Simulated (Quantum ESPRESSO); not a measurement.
# ZrH (P1) in Quantum ESPRESSO: further runs

The runs below take ZrH through single point, relaxation of cell and atoms, with PBE, revPBE.

All numbers are computed with Quantum ESPRESSO 7.5; they aren't measurements. Logs are shortened: lines on timing, memory, paths and dates and some standing lists are left out, and cuts for length are marked.

### 1 The crystal as given

The typed cell holds 2 atoms: a = 3.288 Å, b = 3.288 Å, c = 3.417 Å, α = 118.76°, β = 118.76°, γ = 90.00°.

The cell comes from a database or a generator and needn't be the stable form of this composition.

### 2 Single point, PBE

The input, run.py:

```python
import numpy as np
from ase.calculators.espresso import Espresso, EspressoProfile
import spglib
from ase import Atoms
from ase.io import read

atoms = read('ZrH.cif')
cell, pos, num = spglib.standardize_cell((atoms.cell[:], atoms.get_scaled_positions(), atoms.numbers), to_primitive=True, symprec=1e-4)
atoms = Atoms(numbers=num, cell=cell, scaled_positions=pos, pbc=True)

input_data = {
    'control': {'calculation': 'scf', 'prefix': 'pwscf', 'outdir': './tmp', 'tprnfor': True, 'tstress': True, 'disk_io': 'nowf'},
    'system': {'ecutwfc': 60.0, 'ecutrho': 480.0, 'nbnd': 12, 'occupations': 'smearing', 'smearing': 'fd', 'degauss': 0.00367493},
    'electrons': {'conv_thr': 4e-10, 'electron_maxstep': 120, 'mixing_beta': 0.5},
}
pseudopotentials = {'Zr': 'Zr_pbe_v1.uspp.F.UPF', 'H': 'H.pbe-rrkjus_psl.1.0.0.UPF'}
profile = EspressoProfile(command='pw.x', pseudo_dir='pseudo')
dft = Espresso(profile=profile, input_data=input_data, pseudopotentials=pseudopotentials, kpts=(10, 10, 11), koffset=(0, 0, 0))
atoms.calc = dft

print(f'energy {atoms.get_potential_energy():.8f} eV')
print('forces (eV/A)')
print(np.round(atoms.get_forces(), 6))
print('stress (eV/A^3, Voigt)')
print(np.round(atoms.get_stress(), 8))
print(f'Fermi level {dft.get_fermi_level():.4f} eV')
```

The input, ZrH.cif:

```cif
data_ZrH
_cell_length_a 3.28781600
_cell_length_b 3.28781600
_cell_length_c 3.41714521
_cell_angle_alpha 118.75572864
_cell_angle_beta 118.75572864
_cell_angle_gamma 90.00000000
_space_group_name_H-M_alt 'P1'
_space_group_name_Hall 'P 1'
_space_group_IT_number 1
loop_
_space_group_symop_operation_xyz
'x,y,z'
loop_
_atom_site_label
_atom_site_type_symbol
_atom_site_symmetry_multiplicity
_atom_site_Wyckoff_symbol
_atom_site_fract_x
_atom_site_fract_y
_atom_site_fract_z
_atom_site_occupancy
Zr1 Zr 1 a 0.9909625600 0.9924153000 0.0237025700 1
H1 H 1 a 0.7590374400 0.2575847000 0.4762974300 1
```

Potentials or basis: SSSP 1.3 efficiency PBE.

Started as:

```sh
$ OMP_NUM_THREADS=1 python run.py
```

Log:

```text
energy -1365.47560185 eV
forces (eV/A)
[[-0.893039 -0.308969 -0.648257]
 [ 0.893039  0.308969  0.648257]]
stress (eV/A^3, Voigt)
[-0.02277123  0.02045563 -0.00096039  0.01323065 -0.03345032  0.00545294]
Fermi level 12.1633 eV
```

espresso.pwi:

```text
&CONTROL
   calculation      = 'scf'
   tstress          = .true.
   tprnfor          = .true.
   outdir           = './tmp'
   prefix           = 'pwscf'
   disk_io          = 'nowf'
   pseudo_dir       = 'pseudo'
/
&SYSTEM
   nbnd             = 12
   ecutwfc          = 60.0
   ecutrho          = 480.0
   occupations      = 'smearing'
   degauss          = 0.00367493
   smearing         = 'fd'
   ntyp             = 2
   nat              = 2
   ibrav            = 0
/
&ELECTRONS
   electron_maxstep = 120
   conv_thr         = 4e-10
   mixing_beta      = 0.5
/
&IONS
/
&CELL
/
&FCP
/
&RISM
/
ATOMIC_SPECIES
Zr 91.224 Zr_pbe_v1.uspp.F.UPF
H 1.008 H.pbe-rrkjus_psl.1.0.0.UPF

K_POINTS automatic
10 10 11  0 0 0

CELL_PARAMETERS angstrom
3.28781600000000 0.00000000000000 0.00000000000000
0.00000000000000 3.28781600000000 0.00000000000000
-1.64390799921973 -1.64390799921973 2.50439900099149

ATOMIC_POSITIONS angstrom
Zr 0.0686782843 0.0639019425 0.0593606926  
H 1.5752297161 -0.0639019421 1.1928388079
```

espresso.pwo:

```text
This program is part of the open-source Quantum ESPRESSO suite
     for quantum simulation of materials; please cite
         "P. Giannozzi et al., J. Phys.:Condens. Matter 21 395502 (2009);
         "P. Giannozzi et al., J. Phys.:Condens. Matter 29 465901 (2017);
         "P. Giannozzi et al., J. Chem. Phys. 152 154105 (2020);
     in publications or presentations arising from this work. More details at

Warning: card &CELL ignored
Warning: card &FCP ignored
Warning: card &RISM ignored

     G-vector sticks info
     --------------------
     sticks:   dense  smooth     PW     G-vecs:    dense   smooth      PW
     Sum        1481     749    241                32485    11483    2245

     Using Slab Decomposition

     bravais-lattice index     =            0
     lattice parameter (alat)  =       6.2131  a.u.
     unit-cell volume          =     182.6901 (a.u.)^3
     number of atoms/cell      =            2
     number of atomic types    =            2
     number of electrons       =        13.00
     number of Kohn-Sham states=           12
     kinetic-energy cutoff     =      60.0000  Ry
     charge density cutoff     =     480.0000  Ry
     scf convergence threshold =      4.0E-10
     mixing beta               =       0.5000
     number of iterations used =            8  plain     mixing
     Exchange-correlation= PBE
                           (   1   4   3   4   0   0   0)

     celldm(1)=   6.213072  celldm(2)=   0.000000  celldm(3)=   0.000000
     celldm(4)=   0.000000  celldm(5)=   0.000000  celldm(6)=   0.000000

     crystal axes: (cart. coord. in units of alat)
               a(1) = (   1.000000   0.000000   0.000000 )
               a(2) = (   0.000000   1.000000   0.000000 )
               a(3) = (  -0.500000  -0.500000   0.761721 )

     reciprocal axes: (cart. coord. in units 2 pi/alat)
               b(1) = (  1.000000 -0.000000  0.656408 )
               b(2) = ( -0.000000  1.000000  0.656408 )
               b(3) = (  0.000000  0.000000  1.312816 )

     PseudoPot. # 1 for Zr read from file:
     Zr_pbe_v1.uspp.F.UPF
     Pseudo is Ultrasoft + core correction, Zval = 12.0
     Generated by new atomic code, or converted to UPF format
     Using radial grid of  887 points,  6 beta functions with:
                l(1) =   0
                l(2) =   0
                l(3) =   1
                l(4) =   1
                l(5) =   2
                l(6) =   2
     Q(r) pseudized with  6 coefficients,  rinner =    1.200   1.200   1.200
                                                       1.200   1.200

     PseudoPot. # 2 for H  read from file:
     H.pbe-rrkjus_psl.1.0.0.UPF
     Pseudo is Ultrasoft, Zval =  1.0
     Generated using "atomic" code by A. Dal Corso  v.5.1
     Using radial grid of  929 points,  2 beta functions with:
                l(1) =   0
                l(2) =   0
     Q(r) pseudized with 0 coefficients

     atomic species   valence    mass     pseudopotential
     Zr               12.00    91.22400     Zr( 1.00)
     H                 1.00     1.00800     H ( 1.00)

     No symmetry found

   Cartesian axes

     site n.     atom                  positions (alat units)
         1        Zr     tau(   1) = (   0.0208887   0.0194360   0.0180547  )
         2        H      tau(   2) = (   0.4791113  -0.0194360   0.3628058  )

     number of k points=  1890  Fermi-Dirac smearing, width (Ry)=  0.0037

     Number of k-points >= 100: set verbosity='high' to print them.

     Dense  grid:    32485 G-vectors     FFT dimensions: (  45,  45,  45)

     Smooth grid:    11483 G-vectors     FFT dimensions: (  32,  32,  32)

     Initial potential from superposition of free atoms

     starting charge      12.9978, renormalised to      13.0000

     negative rho (up, down):  6.058E-02 0.000E+00
     Starting wfcs are   14 randomized atomic wfcs

     Self-consistent Calculation

     iteration #  1     ecut=    60.00 Ry     beta= 0.50
     Davidson diagonalization with overlap
     ethr =  1.00E-02,  avg # of iterations =  3.3

     Threshold (ethr) on eigenvalues was too large:
     Diagonalizing with lowered threshold

     Davidson diagonalization with overlap
     ethr =  6.98E-04,  avg # of iterations =  1.0

     negative rho (up, down):  6.140E-02 0.000E+00

     total energy              =    -100.34936200 Ry
     estimated scf accuracy    <       0.09230446 Ry

     iteration #  2     ecut=    60.00 Ry     beta= 0.50
     Davidson diagonalization with overlap
     ethr =  7.10E-04,  avg # of iterations =  1.9

     negative rho (up, down):  6.227E-02 0.000E+00

     total energy              =    -100.36023500 Ry
     estimated scf accuracy    <       0.00358896 Ry

     iteration #  3     ecut=    60.00 Ry     beta= 0.50
     Davidson diagonalization with overlap
     ethr =  2.76E-05,  avg # of iterations =  2.9

     negative rho (up, down):  6.270E-02 0.000E+00

     total energy              =    -100.36059172 Ry
     estimated scf accuracy    <       0.00029062 Ry

     iteration #  4     ecut=    60.00 Ry     beta= 0.50
     Davidson diagonalization with overlap
     ethr =  2.24E-06,  avg # of iterations =  2.9

     negative rho (up, down):  6.269E-02 0.000E+00

     total energy              =    -100.36061256 Ry
     estimated scf accuracy    <       0.00000789 Ry

     iteration #  5     ecut=    60.00 Ry     beta= 0.50
     Davidson diagonalization with overlap
     ethr =  6.07E-08,  avg # of iterations =  2.0

     negative rho (up, down):  6.268E-02 0.000E+00

     total energy              =    -100.36061403 Ry
     estimated scf accuracy    <       0.00000132 Ry

     iteration #  6     ecut=    60.00 Ry     beta= 0.50
     Davidson diagonalization with overlap
     ethr =  1.01E-08,  avg # of iterations =  2.0

     negative rho (up, down):  6.267E-02 0.000E+00

     total energy              =    -100.36061439 Ry
     estimated scf accuracy    <       0.00000008 Ry

     iteration #  7     ecut=    60.00 Ry     beta= 0.50
     Davidson diagonalization with overlap
     ethr =  6.50E-10,  avg # of iterations =  2.0

     negative rho (up, down):  6.267E-02 0.000E+00

     total energy              =    -100.36061441 Ry
     estimated scf accuracy    <          6.8E-10 Ry

     iteration #  8     ecut=    60.00 Ry     beta= 0.50
     Davidson diagonalization with overlap
     ethr =  5.27E-12,  avg # of iterations =  2.4

     negative rho (up, down):  6.267E-02 0.000E+00

     End of self-consistent calculation

     Number of k-points >= 100: set verbosity='high' to print the bands.

     the Fermi energy is    12.1633 ev

!    total energy              =    -100.36061441 Ry
     estimated scf accuracy    <          1.2E-10 Ry
     smearing contrib. (-TS)   =      -0.00092362 Ry
     internal energy E=F+TS    =    -100.35969079 Ry

     The total energy is F=E-TS. E is the sum of the following terms:
     one-electron contribution =     -20.69744541 Ry
     hartree contribution      =      14.72231149 Ry
     xc contribution           =     -18.48460041 Ry
     ewald contribution        =     -75.89995647 Ry

     convergence has been achieved in   8 iterations

     negative rho (up, down):  6.267E-02 0.000E+00

     Forces acting on atoms (cartesian axes, Ry/au):

     atom    1 type  1   force =    -0.03473368   -0.01201700   -0.02521320
     atom    2 type  2   force =     0.03473368    0.01201700    0.02521320

     Total force =     0.063032     Total SCF correction =     0.000004

     Computing stress (Cartesian axis) and pressure

     negative rho (up, down):  6.267E-02 0.000E+00
          total   stress  (Ry/bohr**3)                   (kbar)     P=        1.75
   0.00024801  -0.00005939   0.00036432           36.48       -8.74       53.59
  -0.00005939  -0.00022279  -0.00014410           -8.74      -32.77      -21.20
   0.00036432  -0.00014410   0.00001046           53.59      -21.20        1.54

=------------------------------------------------------------------------------=
   JOB DONE.
=------------------------------------------------------------------------------=
```

It took 4.1 min on 1 thread of Intel Xeon Platinum 8488C (Sapphire Rapids), shared host; peak memory 0.64 GiB.

What came out:

```yaml
Free_energy: -1365.4757 eV
Pressure: 0.2 GPa
Largest_force: 1.146 eV/Å
Band_gap_on_the_k_mesh: none (metal or under the smearing width)
```

Forces in eV/Å, atoms in the order of the input:
```
Zr  -0.893 -0.309 -0.648
H    0.893  0.309  0.648
```

Stress tensor (GPa, compression positive):
```
 3.65 -0.87  5.36
-0.87 -3.28 -2.12
 5.36 -2.12  0.15
```

Caveat: forces of over 1 eV/Å show positions far from the minimum, so gaps and moduli don't describe the material at rest.

[end of part 1 of 2]
